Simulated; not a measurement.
**Band edges of GaN (F-43m)**

```yaml
crystal:
  lattice:
    - [0.00000, 2.24894, 2.24894]
    - [2.24894, 0.00000, 2.24894]
    - [2.24894, 2.24894, 0.00000]
  atoms:
    - { symbol: Ga, position: [0.00000, 0.00000, 0.00000] }
    - { symbol: N, position: [0.25000, 0.25000, 0.25000] }
```

Conventional cell: a = 4.498 Å, b = 4.498 Å, c = 4.498 Å, α = 90.00°, β = 90.00°, γ = 90.00°. Ga (atom 1) has 4 N at 1.95 Å as nearest neighbours. N (atom 2) is surrounded by 4 Ga at 1.95 Å.

Level of theory, where no other is named: r²SCAN, all-electron LAPW, scalar-relativistic. k mesh 10×10×10, fixed occupations, basis error target 1 meV/atom. The cell was relaxed by PAW under this functional. The structure is one entry of a database and needn't be the stable phase.

Extrema are searched on a 16×16×16 mesh and refined by Newton steps; masses come from band slopes 0.005 Å⁻¹ away, 1/m* = (1/ħ²) d²E/dk², negative for holes (the finite step makes the lightest masses up to about 3 % heavy). k is in units of the reciprocal vectors.

Where are the band edges, and is the gap direct?

The valence maximum lies at Gamma (0.000, 0.000, 0.000) and the conduction minimum at Gamma (0.000, 0.000, 0.000), so the generalised Kohn-Sham gap of 2.186 eV is direct.

What are the electron masses at the edge?

The principal masses are 0.172, 0.172, 0.172 mₑ. One valley has a density-of-states mass (m₁m₂m₃)^(1/3) = 0.172; the direction-averaged conductivity mass 3/Σ(1/mᵢ) is 0.172 mₑ.

Several bands lie at or near the hole edge, or its surface isn't an ellipsoid. What are the masses by direction?

| direction | branch from the edge | its level at the point (eV from the edge) | m*/mₑ |
| --- | --- | --- | --- |
| 100 | 1 | 0.000 | -0.856 |
| 100 | 2 | 0.000 | -0.856 |
| 100 | 3 | 0.000 | -0.179 |
| 110 | 1 | 0.000 | -5.15 |
| 110 | 2 | 0.000 | -0.856 |
| 110 | 3 | 0.000 | -0.152 |
| 111 | 1 | 0.000 | -1.93 |
| 111 | 2 | 0.000 | -1.93 |
| 111 | 3 | 0.000 | -0.145 |
| 11-2 | 1 | 0.000 | -2.07 |
| 11-2 | 2 | 0.000 | -1.19 |
| 11-2 | 3 | 0.000 | -0.152 |

Along the Cartesian direction 010 the conduction slope is 0.2211 eV·Å one step out. What is it four steps out, and what does that say?

0.8776 eV·Å, 3.970 times the first; a parabola would give 4, so the band is nearly parabolic here.

What electronic dielectric constant and refractive index follow from the same bands (independent particles)?

ε∞ = (5.36, 5.36, 5.36), so n ≈ √ε∞ = 2.32 (mean over directions) well under the gap and the normal reflectivity is ((n − 1)/(n + 1))² = 0.157. With the conductivity mass, a hydrogenic donor screened by ε∞ alone would bind by 13.6 eV × m*/ε∞² = 82 meV; static screening by the ions makes it shallower. Local fields, left out here, lower ε∞ by several per cent.

What gap does PAW give in the same cell?

2.168 eV, -18 meV from the LAPW value.

Cells strained by ±0.5 % (all lengths, zz alone, equal engineering shears γ in yz, zx, xy; ions relaxed) give deformation potentials. How do the edge levels move, in eV per unit strain against the centre of the top valence set?

```tsv
point	k	side	bands	level (eV)	d/dlnV	d/dε_zz	d/dγ	split/ε_zz	split/γ
Gamma	0.00 0.00 0.00	valence	3	0.000	0.00	0.00	0.00*	4.68	9.87
Gamma	0.00 0.00 0.00	conduction	1	2.186	-6.74	-6.74	0.00*	–	–
X	0.50 0.50 0.00	valence	2	-2.799	3.59	8.78	0.00*	0.00	14.30
X	0.50 0.50 0.00	conduction	1	3.776	-0.44	3.99	0.00*	–	–
X	0.50 0.00 0.50	valence	2	-2.799	3.59	0.99	0.00*	0.61	14.30
X	0.50 0.00 0.50	conduction	1	3.776	-0.44	-2.66	0.00*	–	–
L	0.00 0.50 0.00	valence	2	-1.003	1.27	1.27	-2.30	7.71	7.13
L	0.00 0.50 0.00	conduction	1	5.236	-7.22	-7.22	-4.82	–	–
L	0.50 0.50 0.50	valence	2	-1.003	1.27	1.27	6.89	7.71	0.00
L	0.50 0.50 0.50	conduction	1	5.236	-7.22	-7.22	14.46	–	–
```

For the triplet at Γ the single level moves against the pair by 3bε_zz and by 3√3 d (γ/2), so b = -1.56 eV and d = -3.80 eV.

Sets with another level within 0.15 eV are left out, since it mixes in under strain; the reference set stays in any case. Entries marked * vanish by symmetry to first order; what they show is the residue of the finite step. These cells use a basis error target of 0.5 meV/atom.

Known limits: no spin-orbit coupling on heavy atoms; semilocal gaps are low, and what follows the gap (onsets, screening, light masses) shifts with it; without spin-orbit coupling, bands that meet at the valence top are not the light and heavy holes of experiment; the frozen-core PAW files of the compared runs were fitted under PBE, their cores solved anew for this functional.

Run times: 12 timed runs behind this (inputs of 2 atoms) took 4.8 s to 2.8 min of wall time each (median 50 s), on one thread of Arm Neoverse V1. Of these: r2SCAN band structure, 75 s. Launch command: `dft run input.yaml --threads 1 --pin off --max-ram 3072MiB --backend cpu --events-out ev --progress --plain --runs-dir out`. The hosts were shared, and the program was a development build.
